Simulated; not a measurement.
Crystal: SiO2.

```xyz
12
Lattice="-5.1085 3.9790 2.4783 5.1085 -3.9790 2.4783 5.1085 3.9790 -2.4783" Properties=species:S:1:pos:R:3 pbc="T T T"
Si    4.0681   -2.8378    2.4783
Si    1.0404    6.8167    0.0000
Si    6.1489    1.1412    0.0000
Si   -1.0404    2.8378    2.4783
O     0.0000    0.0000    4.4891
O     0.0000    3.9790    2.0108
O     7.6628    0.6006   -0.2060
O    -2.5543    3.3784    2.2722
O     4.2980   -1.5167    1.5624
O     5.9190    1.5167    1.5624
O     5.9190    2.4623   -0.9158
O    -0.8105    1.5167    1.5624
```

* Program: an electronic-structure code
* Task: relaxation of cell and atoms
* Functional: PBE
* Dispersion: D4
* Potentials or basis: built-in PAW
* Cutoff: 420 eV (not typed: the program's choice for these potentials)
* k mesh: 6 × 6 × 6
* Occupations: fermi-dirac, width 0.05 eV
* Spin: no spin polarisation

At the start: volume 16.79 Å³/atom.

How do energy, volume and symmetry change on relaxing?

It ends after 13 steps and the volume is 17.80 Å³/atom (+6.0 %); space group Ima2 (No. 46, to 0.05 Å).

The path:
| step | energy change (eV) | largest force (eV/Å) | volume (Å³) |
| --- | --- | --- | --- |
| 1 | 0.0000 | 0.3878 | 201.50 |
| 2 | -0.0166 | 0.2565 | 203.15 |
| 3 | -0.0291 | 0.1138 | 206.22 |
| 4 | -0.0318 | 0.0160 | 208.26 |
| 5 | -0.0302 | 0.0076 | 209.02 |
| 6 | -0.0605 | 0.0074 | 209.02 |
| 7 | -0.0568 | 0.0332 | 212.10 |
| 8 | -0.0567 | 0.0135 | 212.36 |
| 9 | -0.0563 | 0.0013 | 212.49 |
| 10 | -0.0684 | 0.0015 | 212.49 |
| 11 | -0.0668 | 0.0028 | 213.39 |
| 12 | -0.0662 | 0.0053 | 213.65 |
| 13 | -0.0698 | 0.0055 | 213.65 |

Final structure:
```
Si O
1.0
    -5.01581    4.20784    2.53066
     5.01581   -4.20784    2.53066
     5.01581    4.20784   -2.53066
Si O
4 8
Cartesian
  4.0530 -2.9691 2.5290
  0.9628 7.1770 -0.0016
  5.9786 1.2387 -0.0016
  -0.9628 2.9691 2.5290
  0.0000 0.0000 4.6847
  0.0000 4.2078 2.1540
  7.5237 0.7458 -0.1620
  -2.5079 3.4620 2.3687
  4.3474 -1.7223 1.5225
  5.6842 1.7223 1.5225
  5.6842 2.4855 -1.0081
  -0.6684 1.7223 1.5225
```

Caveat: the plane-wave basis is chosen anew once the cell has moved, so the energies of steps on either side of that aren't comparable; the pressure holds a Pulay correction of +0.4 GPa for the finite cutoff.

Timing: the PBE+D4 cell relaxation behind this (12 atoms in its input) took 2.7 min of wall time on 4 threads of Arm Neoverse V1, with a peak memory of 0.74 GiB. Launch command: `dft run input.yaml --threads 4 --pin off --max-ram 11264MiB --backend cpu --events-out ev --progress --plain --runs-dir out`. The host was shared, so the time is rough. The program was a development build.
